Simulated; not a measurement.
**AgPd: strain energy, fitted**

AgPd, P-6m2, a = 2.841 Å, c = 4.707 Å. The structure is a Materials Project entry; whether it is the stable form wasn't checked. The program: PBE, PAW, 420 eV, Γ-centred 18×18×10 mesh on 2 atoms, Gaussian smearing 0.10 eV; no spin polarisation. Series: equal strain along all axes, cell held, atoms fixed by symmetry; x is the strain in per cent. y is the free energy over the unstrained cell, V0 = 16.454 Å³/atom.

```tsv
x (%)	y (meV/atom)
-4.5	?
-3.0	60.57
-1.5	14.10
0.0	0.00
1.5	12.30
3.0	45.95
4.5	96.70
```

Q: Fit y = c2 x² + c3 x³ to the other rows, turn c2 into a modulus, and predict the missing energy.

A: Least squares on the rows shown. y = 5.9356 x² − 0.25978 x³. In eV per unit strain² c2 is 59.36; the stiffness is B for this strain (E = 9/2 B V0 ε², shape held): 2 × 59.36 × 160.2 / (9 × 16.454) = 128 GPa. At x = -4.5 the fit asked for gives 143.87 meV/atom. The run gave 146.55 meV/atom, so the fit is 2.68 meV/atom too low, 1.8 % of the span of the series, against an rms of 0.25 meV/atom on the fitted rows. The row lies outside the fitted range. With a term in x⁴ added, a fit to the same known rows predicts 146.05 meV/atom, so most of the miss is curvature that the known rows already hold.

Timing: 7 of the runs behind this (PBE single point; inputs of 2 atoms) took 11 to 14 s of wall time each (median 12 s), on one thread (processor not recorded). The program was a development build.
